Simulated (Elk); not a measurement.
Here is an Elk 11.2.3 (patched build) calculation.

run.py

```python
from ase import Atoms
from dftd3.ase import DFTD3
from dftd4.ase import DFTD4
from ase.calculators.elk import ELK, ElkProfile

atoms = Atoms(['Zr', 'Zr', 'Br', 'Br'],
              cell=[[3.4543871541, 0.0000000000, 0.0000000000],
                    [-1.7271935771, 2.9915870300, 0.0000000000],
                    [0.0000000000, 0.0000000000, 9.9888638300]],
              scaled_positions=[[0.3333333333, 0.6666666667, 0.3765173000],
                                [0.6666666667, 0.3333333333, 0.6234827000],
                                [0.3333333333, 0.6666666667, 0.8174185100],
                                [0.6666666667, 0.3333333333, 0.1825814900]],
              pbc=True)
params = {
    'tasks': [[0]],
    'xctype': 21,
    'ngridk': [9, 9, 3],
    'rgkmax': 10.0,
    'gmaxvr': 20.0,
    'lmaxapw': 10,
    'lmaxo': 10,
    'nrmtscf': 1.5,
    'nxlo': 2,
    'lorbcnd': True,
    'nempty': 8,
    'epspot': 1e-06,
    'epsengy': 1e-05,
    'maxscl': 120,
    'stype': 3,
    'swidth': 0.001837466,
    'tforce': True,
}
atoms.calc = ELK(profile=ElkProfile(command="elk", sppath="./"), directory=".", **params)
print("forces (eV/A)")
print(atoms.get_forces().round(5))
print("energy (eV)", atoms.get_potential_energy())
for name, calc in [('D3', DFTD3(method='revpbe', damping='d3zero')), ('D3(BJ)', DFTD3(method='revpbe', damping='d3bj')), ('D4', DFTD4(method='revpbe'))]:
    copy = atoms.copy()
    copy.calc = calc
    print("dispersion", name, "energy (eV)", copy.get_potential_energy())
print("Fermi level (eV)", atoms.calc.get_fermi_level())
```

Potentials or basis: APW+lo converged.

Launch:

```sh
$ OMP_NUM_THREADS=4 python run.py
```

**Question.** Estimate the equilibrium volume.

**Answer.** 24.87 Å³/atom.

**Question.** What does it give for the bulk modulus at fixed shape and positions?

**Answer.** 77 GPa.

**Question.** Estimate the pressure derivative of the bulk modulus.

**Answer.** 4.2.

Energy against volume, from the lowest point:
```csv
volume (Å³/atom),energy (meV/atom)
24.258,3.66
24.774,0.00
25.290,1.59
25.806,7.90
26.323,18.44
26.839,32.78
27.355,50.53
```

Caveat: the cell was scaled at fixed shape and fractional positions, which overstates the stiffness of a crystal with free parameters, most of all of layers and chains.

Run time: the revPBE+D3(BJ) equation of state behind this (4 atoms in its input) took 13 min on 4 threads of Intel Xeon 6975P-C (Granite Rapids). The host was shared with other jobs, which can slow a run.
